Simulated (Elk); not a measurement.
The system is CdTe.

```xyz
2
Lattice="0.0000 3.2050 3.2050 3.2050 0.0000 3.2050 3.2050 3.2050 0.0000" Properties=species:S:1:pos:R:3 pbc="T T T"
Te    4.8075    4.8075    4.8075
Cd    0.0000    0.0000    0.0000
```

Base run:

| Item | Value |
| --- | --- |
| Program | Elk 11.2.3 (patched build) |
| Functional | PBE |
| Potentials or basis | APW+lo |
| rgkmax | 8 |
| k mesh | 7 × 7 × 7 |
| Occupations | fermi-dirac, width 0.05 eV |
| Spin | spin-orbit coupling, no magnetisation |

Its results: band gap on the k mesh 0.59 eV, direct.

Task: The run is repeated on the same cell with these changes: spin from spin-orbit coupling, no magnetisation to no spin polarisation; tasks from [0, 21] to [0, 21, 33, 43, 53]. What comes out?

Result: Band gap on the k mesh 0.86 eV, direct.

Caveats: spin-orbit coupling enters by a second variation, which tends to give splittings of heavy p shells too low and no reliable volumes (some runs); spin-orbit coupling is left out, which moves the levels of the heavy elements (some runs).

Not every run made on this cell is shown here.

Wall times with 2 atoms in the input: PBE band structure, 24 s; PBE band structure with spin-orbit coupling, 88 s. They ran on 4 threads of Arm Neoverse V1. Launch command: `OMP_NUM_THREADS=4 elk`. Each time covers all that its run computed. The hosts were shared with other jobs, which can slow a run.
